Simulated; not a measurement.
# PbO (Litharge) (P4/nmm): further runs

Runs on PbO (Litharge). Level: PBE. Tasks: single point.

Program: an electronic-structure code. These are calculated values, not measurements. Logs are shortened: lines on timing, memory, paths and dates and some standing lists are left out, and cuts for length are marked.

### Step 1. The crystal as given

Symmetry: P4/nmm, No. 129, tetragonal system. The conventional cell has a = 3.990 Å, b = 3.990 Å, c = 5.010 Å, α = 90.00°, β = 90.00°, γ = 90.00°. Around Pb (site symmetry 4mm) lie 4 O at 2.33 Å. O (site symmetry -4m2) is surrounded by 4 Pb at 2.33 Å.

### Step 2. Single point, PBE

Input file input.yaml:

```yaml
crystal:
  lattice:
    - [3.99, 0.0, 0.0]
    - [0.0, 3.99, 0.0]
    - [0.0, 0.0, 5.01]
  atoms:
    - { symbol: Pb, position: [0.5, 0.0, 0.76] }
    - { symbol: Pb, position: [0.0, 0.5, 0.24] }
    - { symbol: O, position: [0.5, 0.5, 0.0] }
    - { symbol: O, position: [0.0, 0.0, 0.0] }
hamiltonian:
  xc: pbe
  pseudopotentials: { kind: paw }
kpoints:
  mp_grid: { grid: [7, 7, 6] }
scf:
  occupations: { method: gaussian, width: 0.021 }
output:
  forces: true
  stress: true
  eigenvalues: true
```

Potentials or basis: built-in PAW.

The run is started by

```
$ dft run input.yaml --threads 2 --pin off --max-ram 5632MiB --backend cpu --events-out ev --progress --plain --runs-dir out
```

The program printed:

```text
Warning: RAYON_NUM_THREADS=2 ignored (pool sized by the plan → 2); use --threads N
Engine: dft, x86_64-unknown-linux-gnu
Pseudopotentials: kind: paw
Pseudopotential: Pb, paw, valence charge 14, recommended cutoff 420 eV (normal), Pb.paw
Pseudopotential: O, paw, valence charge 6, recommended cutoff 420 eV (normal), O.paw
Functional definition: PBE
  parameter kappa = 0.804
  parameter beta = 0.06672455060314922
  exchange = pbe_x(kappa = kappa, mu = beta*pi^2/3)
  correlation = pbe_c(beta = beta)
Crystal: 4 atoms, lattice volume = 79.760 Å³
Basis set: ecut = 420 eV, 1569 PW (Γ), exchange–correlation on 54×54×72 points (8 copies of the dense FFT grid, shifted against one another)
Bands: 24, of which v1, the nominal top of the filled ones, is band 20 counted from 1 (19 counted from 0)
Symmetry: 16 space group operations
Space group: P4/nmm (ITA 129), of the structure as read, at distance tolerance 4.3e-5 Å
k-points: 40 of 294
Non-local potential: Pb, projectors of the file, l = 0: 2, l = 1: 2, l = 2: 2, l = 3: 2
Non-local potential: O, projectors of the file, l = 0: 2, l = 1: 2, l = 2: 1
PAW form: soft (Blöchl's): semilocal exchange-correlation on the pseudo side does not see the compensation charge
PAW one-centre angular grid: Pb, 590 points (default); XC on 64 Gauss nodes
PAW one-centre angular grid: O, 110 points (default); XC on 64 Gauss nodes
Initial density: superposition of atomic densities (neutral atoms: chi_scale 0, normalization atom), corrected by the library's trained network
Initial wavefunctions: pseudopotential atomic-orbital guess
Functional: x = pbe(κ = 0.804, μ = 0.2195149727645171), c = pbe(β = 0.06672455060314922)
SCF iter   1: F=—  HF=-24947.068994 eV  |F-HF|=—  |Δ(HF+E_count)|=         —  Δρ=1.53e-3  dr2=1.46e-3  ethr=1.77e-3  ⟨swp⟩=6.3  Hψ=4413  notcnv=0
preconditioner: auto → Resta (q_TF=auto, 2.432 Å⁻¹)  ε∞=4.0  [insulator: Δε(μ)=1.407 eV  Ē_g=15.279 eV  σ=0.021 eV  W_gap=1.00  n_scr=18 (ndim 8)  ℏωp=26.3 eV  f_vac=0.035  D(μ)=0.00/eV (n_scr^D=0)  ε∞_Penn≈4.0]
SCF iter   2: F=—  HF=-24947.070422 eV  |F-HF|=—  |Δ(HF+E_count)|=   1.43e-3  Δρ=7.36e-4  dr2=2.32e-4  ethr=3.66e-6  ⟨swp⟩=2.4  Hψ=2250  notcnv=0
SCF iter   3: F=—  HF=-24947.070585 eV  |F-HF|=—  |Δ(HF+E_count)|=   1.63e-4  Δρ=2.29e-4  dr2=2.83e-5  ethr=5.79e-7  ⟨swp⟩=2.0  Hψ=1570  notcnv=0
SCF iter   4: F=—  HF=-24947.070566 eV  |F-HF|=—  |Δ(HF+E_count)|=   1.84e-5  Δρ=1.06e-4  dr2=7.42e-6  ethr=7.08e-8  ⟨swp⟩=2.1  Hψ=1402  notcnv=0
SCF iter   5: F=—  HF=-24947.070568 eV  |F-HF|=—  |Δ(HF+E_count)|=   1.13e-6  Δρ=2.65e-5  dr2=6.16e-7  ethr=1.85e-8  ⟨swp⟩=2.0  Hψ=1237  notcnv=0
SCF iter   6: F=-24947.070568 eV  HF=-24947.070568 eV  |F-HF|=5.99e-8  |Δ(HF+E_count)|=   4.45e-7  Δρ=6.68e-6  dr2=5.18e-8  ethr=2.50e-10  ⟨swp⟩=7.0  Hψ=4658  notcnv=0
SCF 1 converged in 6 iterations: F = -24947.070568 eV  dr2 = 5.18e-8
SCF converged after 6 iterations
Free energy (F): -24947.070568 eV
Harris-Foulkes:  -24947.070568 eV  (|F-HF|=5.99e-8)
Internal energy: -24947.070568 eV  (E = F + TS)
E sigma→0 (E₀):  -24947.070568 eV
Fermi energy:    9.176449 eV
--- Per-component energies (eV) ---
  E_band       = -104.784888
  E_kinetic    = 927.714680
  E_local      = -3095.305829  (includes V_loc(G=0)·N_el)
  E_nonlocal   = 798.280752
  E_hartree    = 1230.187692
  E_xc         = -588.565513
  E_vxc        = -452.565796  (∫ρ·V_xc dr)
  E_paw        = -21129.017212  (= ΣΔE_a)
  E_vpaw       = -743.279766  (= ΣTr[D̂ρ^β])
  E_aug_tail   = 0.004830  (compensation charges beyond the density's cutoff)
  E_ewald      = -3090.369968
  E_smearing   = -0.000000  (= −TS)
  E_closure    = 0.000000  (closes the sum)
  Σ components = -24947.070568   (vs F -24947.070568, Δ=0.00e0)
--- Forces (eV/Å), atoms counted from 1 ---
  atom   1  Pb     0.00000000     0.00000000     0.01021836
  atom   2  Pb     0.00000000     0.00000000    -0.01021836
  atom   3  O      0.00000000     0.00000000     0.00000000
  atom   4  O      0.00000000     0.00000000     0.00000000
  max |Σ_I F_I| component: 1.73e-18 eV/Å
--- Stress (GPa, compression-positive) ---
        3.362710       0.000000       0.000000
        0.000000       3.362710       0.000000
        0.000000       0.000000       2.208286
  P = ⅓ Tr σ = 2.9779 GPa (29.779 kbar)
--- Band table (eV; the first three rows and the last of 40) ---
  k-point 0: bands = ["-9.7831", "-9.2826", "-7.5420", "-7.5420", "-7.4832", "-7.4700", "-7.3978", "-7.3228", "-7.3210", "-7.3210", "-7.3008", "-5.9870", "1.3599", "1.7318", "4.3135", "4.3135", "6.8214", "6.9041", "6.9041", "8.4722", "10.9003", "14.0129", "14.0129", "14.0869"]
  k-point 1: bands = ["-9.7768", "-9.2782", "-7.5309", "-7.5309", "-7.4789", "-7.4721", "-7.3919", "-7.3344", "-7.3344", "-7.3271", "-7.3067", "-5.9832", "0.6420", "2.6213", "4.3536", "4.3536", "6.8107", "6.8980", "6.8980", "8.3216", "10.7086", "13.3634", "13.3634", "13.8471"]
  k-point 2: bands = ["-9.7641", "-9.2694", "-7.5023", "-7.5023", "-7.4967", "-7.4466", "-7.3767", "-7.3675", "-7.3675", "-7.3386", "-7.3221", "-5.9756", "0.0623", "3.6268", "4.4372", "4.4372", "6.7902", "6.8837", "6.8837", "7.8639", "10.5331", "12.6706", "12.6706", "13.0911"]
  k-point 39: bands = ["-9.4552", "-9.4324", "-7.4434", "-7.4190", "-7.3950", "-7.3692", "-7.3692", "-7.3623", "-7.3467", "-7.3462", "-6.5211", "-6.4358", "0.4378", "0.5883", "4.3796", "4.7391", "6.2865", "6.5104", "7.2996", "7.4884", "11.9050", "12.0198", "12.6145", "13.4547"]
```

Run time: 6.9 s. Hardware: 2 threads of Intel Xeon at 2.50GHz (Skylake/Cascade Lake), shared host; peak memory 0.39 GiB.

Results:

| Property | Result |
| --- | --- |
| Free energy | -24947.0706 eV |
| Pressure | 3.0 GPa |
| Largest force | 0.010 eV/Å |
| Band gap on the k mesh | 1.41 eV, indirect (least direct gap 2.39 eV) |

Forces in eV/Å, atoms in the order of the input:
```
Pb   0.000  0.000  0.010
Pb   0.000  0.000 -0.010
O    0.000  0.000  0.000
O    0.000  0.000  0.000
```

Stress tensor (GPa, compression positive):
```
3.36 0.00 0.00
0.00 3.36 0.00
0.00 0.00 2.21
```

Caveat: odd divisions of the mesh miss points on the zone boundary, where band edges often lie, so the gap on the mesh can be too wide; the pressure holds a Pulay correction of +0.3 GPa for the finite cutoff; spin-orbit coupling is left out, which as a rule narrows the gap of such compounds by several tenths of an eV. A k mesh can miss the band edges.

### Step 3. Single point, PBE

Edit input.yaml of step 2 so:

```diff
@@ -16,3 +16,3 @@
 scf:
-  occupations: { method: gaussian, width: 0.021 }
+  occupations: { method: gaussian, width: 0.022 }
 output:
```

Potentials or basis: built-in PAW.

The run is started by

```
$ dft run input.yaml --threads 2 --pin off --max-ram 5632MiB --backend cpu --events-out ev --progress --plain --runs-dir out
```

The program printed:

```text
Warning: RAYON_NUM_THREADS=2 ignored (pool sized by the plan → 2); use --threads N
[... 9 set-up lines as earlier in the session ...]
Crystal: 4 atoms, lattice volume = 79.760 Å³
Basis set: ecut = 420 eV, 1569 PW (Γ), exchange–correlation on 54×54×72 points (8 copies of the dense FFT grid, shifted against one another)
Bands: 24, of which v1, the nominal top of the filled ones, is band 20 counted from 1 (19 counted from 0)
[... 2 set-up lines as earlier in the session ...]
k-points: 40 of 294
[... 8 set-up lines as earlier in the session ...]
SCF iter   1: F=—  HF=-24947.068994 eV  |F-HF|=—  |Δ(HF+E_count)|=         —  Δρ=1.53e-3  dr2=1.46e-3  ethr=1.77e-3  ⟨swp⟩=6.2  Hψ=4407  notcnv=0
preconditioner: auto → Resta (q_TF=auto, 2.432 Å⁻¹)  ε∞=4.0  [insulator: Δε(μ)=1.407 eV  Ē_g=15.279 eV  σ=0.022 eV  W_gap=1.00  n_scr=18 (ndim 8)  ℏωp=26.3 eV  f_vac=0.035  D(μ)=0.00/eV (n_scr^D=0)  ε∞_Penn≈4.0]
SCF iter   2: F=—  HF=-24947.070422 eV  |F-HF|=—  |Δ(HF+E_count)|=   1.43e-3  Δρ=7.36e-4  dr2=2.32e-4  ethr=3.66e-6  ⟨swp⟩=2.4  Hψ=2246  notcnv=0
SCF iter   3: F=—  HF=-24947.070585 eV  |F-HF|=—  |Δ(HF+E_count)|=   1.63e-4  Δρ=2.29e-4  dr2=2.83e-5  ethr=5.79e-7  ⟨swp⟩=2.0  Hψ=1570  notcnv=0
SCF iter   4: F=—  HF=-24947.070566 eV  |F-HF|=—  |Δ(HF+E_count)|=   1.90e-5  Δρ=1.06e-4  dr2=7.42e-6  ethr=7.08e-8  ⟨swp⟩=2.1  Hψ=1402  notcnv=0
SCF iter   5: F=—  HF=-24947.070568 eV  |F-HF|=—  |Δ(HF+E_count)|=   1.13e-6  Δρ=2.65e-5  dr2=6.16e-7  ethr=1.85e-8  ⟨swp⟩=2.0  Hψ=1237  notcnv=0
SCF iter   6: F=-24947.070568 eV  HF=-24947.070568 eV  |F-HF|=5.99e-8  |Δ(HF+E_count)|=   4.45e-7  Δρ=6.68e-6  dr2=5.17e-8  ethr=2.50e-10  ⟨swp⟩=7.0  Hψ=4669  notcnv=0
SCF 1 converged in 6 iterations: F = -24947.070568 eV  dr2 = 5.17e-8
SCF converged after 6 iterations
Free energy (F): -24947.070568 eV
Harris-Foulkes:  -24947.070568 eV  (|F-HF|=5.99e-8)
Internal energy: -24947.070568 eV  (E = F + TS)
E sigma→0 (E₀):  -24947.070568 eV
Fermi energy:    9.176428 eV
--- Per-component energies (eV) ---
  E_band       = -104.784886
  E_kinetic    = 927.714680
  E_local      = -3095.305829  (includes V_loc(G=0)·N_el)
  E_nonlocal   = 798.280752
  E_hartree    = 1230.187692
  E_xc         = -588.565513
  E_vxc        = -452.565797  (∫ρ·V_xc dr)
  E_paw        = -21129.017212  (= ΣΔE_a)
  E_vpaw       = -743.279765  (= ΣTr[D̂ρ^β])
  E_aug_tail   = 0.004830  (compensation charges beyond the density's cutoff)
  E_ewald      = -3090.369968
  E_smearing   = -0.000000  (= −TS)
  E_closure    = -0.000000  (closes the sum)
  Σ components = -24947.070568   (vs F -24947.070568, Δ=0.00e0)
--- Forces (eV/Å), atoms counted from 1 ---
  atom   1  Pb     0.00000000     0.00000000     0.01021836
  atom   2  Pb     0.00000000     0.00000000    -0.01021836
  atom   3  O      0.00000000     0.00000000     0.00000000
  atom   4  O      0.00000000     0.00000000     0.00000000
  max |Σ_I F_I| component: 1.11e-16 eV/Å
--- Stress (GPa, compression-positive) ---
        3.362710       0.000000       0.000000
        0.000000       3.362710       0.000000
        0.000000       0.000000       2.208285
  P = ⅓ Tr σ = 2.9779 GPa (29.779 kbar)
--- Band table (eV; the first three rows and the last of 40) ---
  k-point 0: bands = ["-9.7831", "-9.2826", "-7.5420", "-7.5420", "-7.4832", "-7.4700", "-7.3978", "-7.3228", "-7.3210", "-7.3210", "-7.3008", "-5.9870", "1.3599", "1.7318", "4.3135", "4.3135", "6.8214", "6.9041", "6.9041", "8.4722", "10.9003", "14.0129", "14.0129", "14.0869"]
  k-point 1: bands = ["-9.7768", "-9.2782", "-7.5309", "-7.5309", "-7.4789", "-7.4721", "-7.3919", "-7.3344", "-7.3344", "-7.3271", "-7.3067", "-5.9832", "0.6420", "2.6213", "4.3536", "4.3536", "6.8107", "6.8980", "6.8980", "8.3216", "10.7086", "13.3634", "13.3634", "13.8471"]
  k-point 2: bands = ["-9.7641", "-9.2694", "-7.5023", "-7.5023", "-7.4967", "-7.4466", "-7.3767", "-7.3675", "-7.3675", "-7.3386", "-7.3221", "-5.9756", "0.0623", "3.6268", "4.4372", "4.4372", "6.7902", "6.8837", "6.8837", "7.8639", "10.5331", "12.6706", "12.6706", "13.0911"]
  k-point 39: bands = ["-9.4552", "-9.4324", "-7.4434", "-7.4190", "-7.3950", "-7.3692", "-7.3692", "-7.3623", "-7.3467", "-7.3462", "-6.5211", "-6.4358", "0.4378", "0.5883", "4.3796", "4.7391", "6.2865", "6.5104", "7.2996", "7.4884", "11.9050", "12.0198", "12.6145", "13.4547"]
```

Run time: 7.8 s. Hardware: 2 threads of Intel Xeon at 2.50GHz (Skylake/Cascade Lake), shared host; peak memory 0.39 GiB.

What came out:

* Free energy: -24947.0706 eV
* Pressure: 3.0 GPa
* Largest force: 0.010 eV/Å
* Band gap on the k mesh: 1.41 eV, indirect (least direct gap 2.39 eV)

Forces in eV/Å, atoms in the order of the input:
```
Pb   0.000  0.000  0.010
Pb   0.000  0.000 -0.010
O    0.000  0.000  0.000
O    0.000  0.000  0.000
```

Caveat: odd divisions of the mesh miss points on the zone boundary, where band edges often lie, so the gap on the mesh can be too wide; the pressure holds a Pulay correction of +0.3 GPa for the finite cutoff; spin-orbit coupling is left out, which as a rule narrows the gap of such compounds by several tenths of an eV.

[end of part 1 of 2]
